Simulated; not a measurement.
Geometry optimisation: input, command and trajectory.

```yaml
crystal:
  lattice:
    - [3.018394052, 0.0, 0.0]
    - [-1.509197026, 2.6140059277, 0.0]
    - [0.0, 0.0, 5.934346974]
  atoms:
    - { symbol: V, position: [0.0, 0.0, 0.0] }
    - { symbol: V, position: [0.0, 0.0, 0.5] }
    - { symbol: S, position: [0.3333333333, 0.6666666667, 0.25] }
    - { symbol: S, position: [0.6666666667, 0.3333333333, 0.75] }
basis:
  ecutwfc: 420
kpoints:
  mp_grid: { grid: [12, 12, 8] }
hamiltonian:
  xc: pbe
scf:
  occupations: { method: gaussian, width: 0.1 }
output:
  forces: true
  stress: true
  eigenvalues: true
relax:
  adjacent_minimum: "off"
  f_tol: 0.01
  max_steps: 30
  cell: { stress_tol: 0.1, fix: [volume] }
```

```bash
dft run input.yaml --threads 1 --pin off --max-ram 2560MiB --backend cpu --events-out ev --progress --plain --runs-dir out
```

Method: DFT PBE, scalar-relativistic, plane waves, PAW.

The volume is held at 0.88 times that of the relaxed cell.

Of 4 frames 3 are shown, positions in Å and forces in eV/Å; the SCF threshold varies from step to step. Steps run on the plane waves of an earlier cell, with a Pulay correction in the pressure. The basis is chosen afresh for the last frame, the zero of the energies, and at times for earlier ones too; energy and pressure step there, also at an unchanged geometry.

```xyz
4
Lattice="3.0184 0.0000 0.0000 -1.5092 2.6140 0.0000 0.0000 0.0000 5.9343" Properties=species:S:1:pos:R:3:forces:R:3 pbc="T T T" step=1 free_energy_over_end_meV_per_atom=0.30 pressure_GPa=27.53
V     0.0000    0.0000    0.0000    0.0000    0.0000    0.0000
V     0.0000    0.0000    2.9672    0.0000    0.0000    0.0000
S     0.0000    1.7427    1.4836    0.0000    0.0000    0.0000
S     1.5092    0.8713    4.4508    0.0000    0.0000    0.0000
4
Lattice="3.0100 0.0000 0.0000 -1.5050 2.6067 0.0000 0.0000 0.0000 5.9676" Properties=species:S:1:pos:R:3:forces:R:3 pbc="T T T" step=2 free_energy_over_end_meV_per_atom=0.02 pressure_GPa=27.21
V     0.0000    0.0000    0.0000    0.0000    0.0000    0.0000
V     0.0000    0.0000    2.9838    0.0000    0.0000    0.0000
S     0.0000    1.7378    1.4919    0.0000    0.0000    0.0000
S     1.5050    0.8689    4.4757    0.0000    0.0000    0.0000
4
Lattice="3.0118 0.0000 0.0000 -1.5059 2.6083 0.0000 0.0000 0.0000 5.9605" Properties=species:S:1:pos:R:3:forces:R:3 pbc="T T T" step=4 free_energy_over_end_meV_per_atom=0.00 pressure_GPa=27.28
V     0.0000    0.0000    0.0000    0.0000    0.0000    0.0000
V     0.0000    0.0000    2.9803    0.0000    0.0000    0.0000
S     0.0000    1.7388    1.4901    0.0000    0.0000    0.0000
S     1.5059    0.8694    4.4704    0.0000    0.0000    0.0000
```

The run took 59 s on 1 thread of Intel(R) Xeon(R) Processor @ 2.50GHz (Skylake/Cascade Lake), on a shared host, peak memory 0.42 GiB.